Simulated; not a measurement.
Space group R-3m:H (No. 166). a = 3.213 Å, b = 3.213 Å, c = 18.314 Å, α = 90.00°, β = 90.00°, γ = 120.00°
| atom | site | symmetry | x | y | z |
| --- | --- | --- | --- | --- | --- |
| K | 3a | -3m | 0.0000 | 0.0000 | 0.0000 |
| Sc | 3b | -3m | 0.6667 | 0.3333 | 0.8333 |
| O | 6c | 3m | 0.0000 | 0.0000 | 0.7740 |

Equation of state of this KScO2 structure (not necessarily the ground state), with shape and atoms relaxed at each volume where symmetry leaves them free. Level of theory: DFT r2SCAN, scalar-relativistic, plane waves, PAW.

Plane waves to 500 eV, a k mesh through Γ of 9×9×9 on the computed 4-atom cell and Gaussian smearing (0.02 eV); no spin polarisation.

```json
{"V (Å³/atom)": "12.828", "E − E(largest V) (meV/atom)": "3.74", "P (GPa)": "7.73", "gap on mesh (eV)": "4.26"}
{"V (Å³/atom)": "13.237", "E − E(largest V) (meV/atom)": "-10.51", "P (GPa)": "3.54", "gap on mesh (eV)": "4.25"}
{"V (Å³/atom)": "13.646", "E − E(largest V) (meV/atom)": "-14.92", "P (GPa)": "0.00", "gap on mesh (eV)": "4.23"}
{"V (Å³/atom)": "14.056", "E − E(largest V) (meV/atom)": "-10.98", "P (GPa)": "-3.01", "gap on mesh (eV)": "4.21"}
{"V (Å³/atom)": "14.465", "E − E(largest V) (meV/atom)": "0.00", "P (GPa)": "-5.53", "gap on mesh (eV)": "4.19"}
```

Q: Fit a third-order Birch–Murnaghan equation to E(V).

A: V0 = 13.65 Å³/atom, B0 = 108 GPa, B0' = 4.6.

Cost: 5 runs of about 5.5 core-minutes in all, on Arm Neoverse V1 (shared hosts).